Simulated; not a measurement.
Debugging a convergence test of the plane-wave cutoff of TiRu, space group Pm-3m (the Python package of the program (0.2.0)).

Script `ecut.py`:
```python
# -*- coding: utf-8 -*-
import csv

import dft as az

crystal = (
    az.Lattice.of((3.067, 0.0, 0.0), (0.0, 3.067, 0.0), (0.0, 0.0, 3.067))
    .atom("Ti", (0.5, 0.5, 0.5))
    .atom("Ru", (0.0, 0.0, 0.0))
)

calc = (
    crystal.calculation()
    .functional("pbesol")
    .kpoints(9, 9, 9)
    .occupations(az.OccupationsMethod.COLD, width=0.05)
)

rows = []
for value in [250, 325, 400, 475]:
    r = calc.basis(value).run(threads=1).report
    rows.append((value, r["total_energy"] / len(r["lattice"]["sites"]), r["n_iterations"], r["n_pw"]))

with open("ecut.csv", "w", newline="") as handle:
    writer = csv.writer(handle)
    writer.writerow(["cutoff (eV)", "F/atom (eV)", "iterations", "plane waves"])
    writer.writerows([round(v, 5) if isinstance(v, float) else v for v in row] for row in rows)

for row in rows[:-1]:
    shift = 1000 * (row[1] - rows[-1][1])
    print(f"{row[0]}: {shift:+.2f} meV/atom" + ("  (within 1 meV)" if abs(shift) < 1 else ""))
```

```console
$ python ecut.py
DeckWarning: basis.ecutwfc = 250 eV is below the records' recommended 420 eV, and the density's cutoff is lower with it unless basis.ecutrho_ratio is high enough to keep the records' density cutoff: compare with a run at a higher cutoff
Traceback (most recent call last):
  File "ecut.py", line 22, in <module>
    rows.append((value, r["total_energy"] / len(r["lattice"]["sites"]), r["n_iterations"], r["n_pw"]))
                        ~^^^^^^^^^^^^^^^^
KeyError: 'total_energy'
$ echo $?
1
```
(Warnings from the package without file and line.)

Find the fault and give the corrected script.

The fault: the report has no such key (the free energy stands under free_energy_ev). The change:

```diff
--- before
+++ after
@@ -21,3 +21,3 @@
     r = calc.basis(value).run(threads=1).report
-    rows.append((value, r["total_energy"] / len(r["lattice"]["sites"]), r["n_iterations"], r["n_pw"]))
+    rows.append((value, r["free_energy_ev"] / len(r["lattice"]["sites"]), r["n_iterations"], r["n_pw"]))
```

After the fix:

`python ecut.py` gives:
```text
DeckWarning: basis.ecutwfc = 250 eV is below the records' recommended 420 eV, and the density's cutoff is lower with it unless basis.ecutrho_ratio is high enough to keep the records' density cutoff: compare with a run at a higher cutoff
DeckWarning: basis.ecutwfc = 325 eV is below the records' recommended 420 eV, and the density's cutoff is lower with it unless basis.ecutrho_ratio is high enough to keep the records' density cutoff: compare with a run at a higher cutoff
DeckWarning: basis.ecutwfc = 400 eV is below the records' recommended 420 eV, and the density's cutoff is lower with it unless basis.ecutrho_ratio is high enough to keep the records' density cutoff: compare with a run at a higher cutoff
250: +1202.22 meV/atom
325: +45.91 meV/atom
400: +1.02 meV/atom
```
(Warnings from the package without file and line.)

`ecut.csv`, as written:
```csv
cutoff (eV),F/atom (eV),iterations,plane waves
250,-4144.74935,6,251
325,-4145.90566,6,389
400,-4145.95055,6,515
475,-4145.95157,6,691
```

Reading the output:
- For a metal this k-point mesh is coarse: on a finer one energies can move by several to tens of meV an atom and pressures by half a GPa or more, differences at one mesh by less.
- The structure is a deposited one; some such entries were measured under pressure or heat, so a shift against it needn't be the functional's error alone.
- Shifts are counted from the last row, which is itself no proven limit.
- Run time: 2.2 s on 1 thread of Intel(R) Xeon(R) 6975P-C (Granite Rapids) (shared host), peak memory 0.38 GiB.
